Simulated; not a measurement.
The system is ZrSeS.

```
CELL_PARAMETERS angstrom
3.75002 0.00000 0.00000
-1.87501 3.24762 0.00000
0.00000 0.00000 6.23482
ATOMIC_POSITIONS crystal
Zr 0.00000 0.00000 0.01251
Se 0.66667 0.33333 0.75338
S 0.33333 0.66667 0.23411
```

The cell comes from a database or a generator and needn't be the stable form of this composition.

* Program: an electronic-structure code
* Task: relaxation of cell and atoms
* Functional: PBEsol
* Potentials or basis: built-in PAW
* Cutoff: 420 eV (not typed: the program's choice for these potentials)
* k mesh: 8 × 8 × 5
* Occupations: fermi-dirac, width 0.05 eV
* Spin: no spin polarisation
* Hubbard terms: Zr d U = 8 eV

At the start: volume 25.31 Å³/atom.

Q: Where does the relaxation end?

A: It ends after 8 steps and the volume is 26.81 Å³/atom (+5.9 %); space group P3m1 (No. 156, to 0.05 Å).

Step by step:
```
step  energy change (eV)  largest force (eV/Å)  volume (Å³)
   1              0.0000                0.5095        75.93
   2             -0.0864                0.4231        83.27
   3             -0.1016                0.1393        82.45
   4             -0.1053                0.0108        81.13
   5             -0.1055                0.0122        80.96
   6             -0.1057                0.0052        80.74
   7             -0.1058                0.0007        80.44
   8             -0.1064                0.0003        80.44
```

Final structure:
```cif
data_structure
_symmetry_space_group_name_H-M 'P 1'
_symmetry_Int_Tables_number 1
_cell_length_a 3.8971
_cell_length_b 3.8971
_cell_length_c 6.1156
_cell_angle_alpha 90.000
_cell_angle_beta 90.000
_cell_angle_gamma 120.000
_cell_volume 80.44
loop_
_atom_site_label
_atom_site_type_symbol
_atom_site_fract_x
_atom_site_fract_y
_atom_site_fract_z
_atom_site_occupancy
Zr1 Zr 0.00000 0.00000 0.01193 1
Se1 Se 0.66667 0.33333 0.75343 1
S1 S 0.33333 0.66667 0.23463 1
```

Caveat: the plane-wave basis is chosen anew once the cell has moved, so the energies of steps on either side of that aren't comparable; this functional lacks dispersion, which binds the layers, so the pressure and a relaxed spacing across them are unreliable; the PAW data sets come from PBE, with cores solved anew for the run's functional, which leaves a small shift of forces and pressure.

Cost: the PBEsol+U cell relaxation behind this (3 atoms in its input) took 94 s of wall time on 2 threads of Intel Xeon at 2.5 GHz (Skylake/Cascade Lake), with a peak memory of 0.5 GiB. Launch command: `dft run input.yaml --threads 2 --pin off --max-ram 5632MiB --backend cpu --events-out ev --progress --plain --runs-dir out`. The host was shared, so the time is rough. The program was a development build.
